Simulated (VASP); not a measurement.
Write the native input for VASP 6.6.1 that does the following.

```yaml
Task: density of states
Functional: PBE
Potentials_or_basis: VASP PAW PBE potentials, release 64 (Te, Mg)
Cutoff: 520 eV
k_mesh: 7 × 7 × 4
Occupations: fermi-dirac, width 0.02 eV
Spin: no spin polarisation
k_mesh_for_the_DOS: 11 × 11 × 6
Occupations_for_the_DOS: tetrahedron
Further_INCAR_settings: ALGO = Fast; EDIFF = 1e-06; NBANDS = 16
```

The structure of MgTe lies in POSCAR:

```
Te Mg
 1.0000000000000000
     4.2142942200000002    0.0000000000000000    0.0000000000000000
    -2.1071471099999992    3.6496858535419263    0.0000000000000000
     0.0000000000000000    0.0000000000000000    6.8621117800000002
 Te  Mg 
   2   2
Cartesian
  2.1071471102107155  1.2165619510589858  5.1465838350000013
 -0.0000000002107145  2.4331239024829405  1.7155279449999994
  0.0000000000000000  0.0000000000000000  0.0000000000000000
  0.0000000000000000  0.0000000000000000  3.4310558900000001
```

The cell comes from a database or a generator and needn't be the stable form of this composition.

These files were run (other wordings do the same):

MgTe.cif

```cif
data_MgTe
_cell_length_a 4.21429422
_cell_length_b 4.21429422
_cell_length_c 6.86211178
_cell_angle_alpha 90.00000000
_cell_angle_beta 90.00000000
_cell_angle_gamma 120.00000000
_space_group_name_H-M_alt 'P6_3/mmc'
_space_group_name_Hall '-P 6c 2c'
_space_group_IT_number 194
loop_
_space_group_symop_operation_xyz
'x,y,z'
'-x,-y,-z'
'x-y,x,z+1/2'
'-x+y,-x,-z+1/2'
'-y,x-y,z'
'y,-x+y,-z'
'-x,-y,z+1/2'
'x,y,-z+1/2'
'-x+y,-x,z'
'x-y,x,-z'
'y,-x+y,z+1/2'
'-y,x-y,-z+1/2'
'-y,-x,-z+1/2'
'y,x,z+1/2'
'-x,-x+y,-z'
'x,x-y,z'
'-x+y,y,-z+1/2'
'x-y,-y,z+1/2'
'y,x,-z'
'-y,-x,z'
'x,x-y,-z+1/2'
'-x,-x+y,z+1/2'
'x-y,-y,-z'
'-x+y,y,z'
loop_
_atom_site_label
_atom_site_type_symbol
_atom_site_symmetry_multiplicity
_atom_site_Wyckoff_symbol
_atom_site_fract_x
_atom_site_fract_y
_atom_site_fract_z
_atom_site_occupancy
Te1 Te 2 c 0.6666666667 0.3333333333 0.7500000000 1
Mg1 Mg 2 a 0.0000000000 0.0000000000 0.0000000000 1
```

INCAR.step1

```
SYSTEM = MgTe
  PREC = Accurate
  ENCUT = 520
  EDIFF = 1E-6
  ISMEAR = -1
  SIGMA = 0.02
  LREAL = .FALSE.
  LASPH = .TRUE.
  NELM = 60
  ALGO = Fast
  ISIF = 2
  LWAVE = .FALSE.
  LCHARG = .TRUE.
  GGA = PE
  NBANDS = 16
```

KPOINTS.step1

```
Automatic mesh
0
G
  7 7 4
  0 0 0
```

INCAR.step2

```
SYSTEM = MgTe
  PREC = Accurate
  ENCUT = 520
  EDIFF = 1E-6
  ISMEAR = -5
  SIGMA = 0.02
  LREAL = .FALSE.
  LASPH = .TRUE.
  NELM = 60
  ALGO = Fast
  ISIF = 2
  LWAVE = .FALSE.
  LCHARG = .FALSE.
  GGA = PE
  LORBIT = 10
  NBANDS = 16
  NEDOS = 1001
  ICHARG = 11
```

KPOINTS.step2

```
Automatic mesh
0
G
  11 11 6
  0 0 0
```

Potentials or basis: VASP PAW PBE potentials, release 64 (Te, Mg).

Launch:

```console
$ ase convert -i cif -o vasp MgTe.cif POSCAR
$ cat potpaw_PBE.64/Te/POTCAR potpaw_PBE.64/Mg/POTCAR > POTCAR
$ cp INCAR.step1 INCAR
$ cp KPOINTS.step1 KPOINTS
$ mpirun -np 1 vasp_std > vasp.out
$ cp INCAR.step2 INCAR
$ cp KPOINTS.step2 KPOINTS
$ mpirun -np 1 vasp_std > vasp.out
```

It gave:

```json
{
  "Valence electrons inside the program's atomic spheres": "Te 3.48; Mg 0.29"
}
```

Run time: 79 s on 1 thread of AMD EPYC 7R13 Processor (Zen 3), on a shared host, peak memory 0.24 GiB.
